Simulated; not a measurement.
The system is BeSe.

```
Se Be
1.0
     0.00000    2.53500    2.53500
     2.53500    0.00000    2.53500
     2.53500    2.53500    0.00000
Se Be
1 1
Direct
  0.75000 0.75000 0.75000
  0.00000 0.00000 0.00000
```

Base run:

| Quantity | Value |
| --- | --- |
| Program | unnamed code |
| Functional | PBE |
| Potentials or basis | all-electron PAW datasets made for the crystal |
| Cutoff | 220 eV (chosen from the basis error) |
| k mesh | 6 × 6 × 6 |
| Occupations | fermi-dirac, width 0.05 eV |
| Spin | no spin polarisation |

Its results: band gap on the k mesh 2.53 eV, indirect (least direct gap 4.70 eV); pressure 5.4 GPa.

Task: The run is repeated on the same cell with these changes: functional from PBE to PBE0; cutoff from 220 eV (chosen from the basis error) to 380 eV (chosen from the basis error). What comes out?

Result: Band gap on the k mesh 4.05 eV, indirect (least direct gap 6.49 eV); pressure 4.0 GPa.

PBE0 gives the wider gap, since exact exchange removes part of the self-interaction.

A k mesh can miss the band edges.

The runs don't all hold the same shells in valence.

Wall-clock times with 2 atoms in the input: PBE single point, 3.1 s; PBE0 single point, 97 s. They ran on one thread of Intel Xeon at 2.7 GHz. This isn't a like-for-like benchmark. The hosts were shared with other jobs. The program was a development build.
